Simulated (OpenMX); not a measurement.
## SiO2 under changes of volume

One of the cells (12.634 Å³/atom); the others are scaled copies at fixed shape and fractional positions:

```
Si O
1.0
     4.91656    0.00000    0.00000
    -2.45828    4.25786    0.00000
     0.00000    0.00000    5.43163
Si O
3 6
Direct
  0.46880 0.00000 0.66667
  0.53120 0.53120 0.00000
  0.00000 0.46880 0.33333
  0.73144 0.14454 0.45218
  0.85546 0.58690 0.11885
  0.41310 0.26856 0.78551
  0.26856 0.41310 0.21449
  0.58690 0.85546 0.88115
  0.14454 0.73144 0.54782
```

The cell comes from a database or a generator and needn't be the stable form of this composition.

| Item | Value |
| --- | --- |
| Program | OpenMX 3.8.5 |
| Functional | PBE |
| Potentials or basis | OpenMX 2013 PBE set, Si7.0-s2p1d1, O6.0-s2p2, fixed grid of 50 × 50 × 64 points |
| k mesh | 7 × 7 × 5 |
| Occupations | fermi-dirac, width 0.05 eV |
| Spin | no spin polarisation |

```csv
volume (Å³/atom),energy over the lowest point (meV/atom),gap on the mesh (eV),largest force (eV/Å)
11.876,?,?,?
12.129,72.45,6.63,0.882
12.381,44.28,6.43,0.621
12.634,23.64,6.22,0.381
12.887,9.78,6.02,0.186
13.139,2.10,5.81,0.168
13.392,0.00,5.61,0.291
```

Problem. What does the run at 11.876 Å³/atom give?

Solution. Energy over the lowest point 108.90 meV/atom; gap on the mesh 6.83 eV; largest force 1.163 eV/Å.

Worked out: A Birch-Murnaghan fit of order 3 (a polynomial in V^(-2/3)) to the other rows has its minimum at 13.37 Å³/atom with B0 = V·E''(V) = 170 GPa and B' = 4.4 at fixed shape and positions, which overstates the stiffness. It gives 109.09 meV/atom at 11.876 Å³/atom, against the run's 108.90. A straight line through the other rows of the gap, of slope -10.3 eV per unit of ln V, extrapolates to 6.86 eV, against the run's 6.83.

Energies are extrapolated to zero smearing.

Caveats: an odd mesh through Γ misses points on the zone boundary, where band edges often lie; the basis of atomic orbitals isn't converged, which shifts pressures, moduli and gaps; forces of over 1 eV/Å show positions far from the minimum, so gaps and moduli don't describe the material at rest (some runs).

Run times: 7 timed runs behind this (PBE single point; inputs of 9 atoms) took 2.8 to 3.7 min of wall time each (median 3.3 min), on one thread of Intel Xeon Platinum 8375C (Ice Lake). Launch command: `openmx SiO2.dat -nt 1 > SiO2.std`. The hosts were shared with other jobs, which can slow a run.
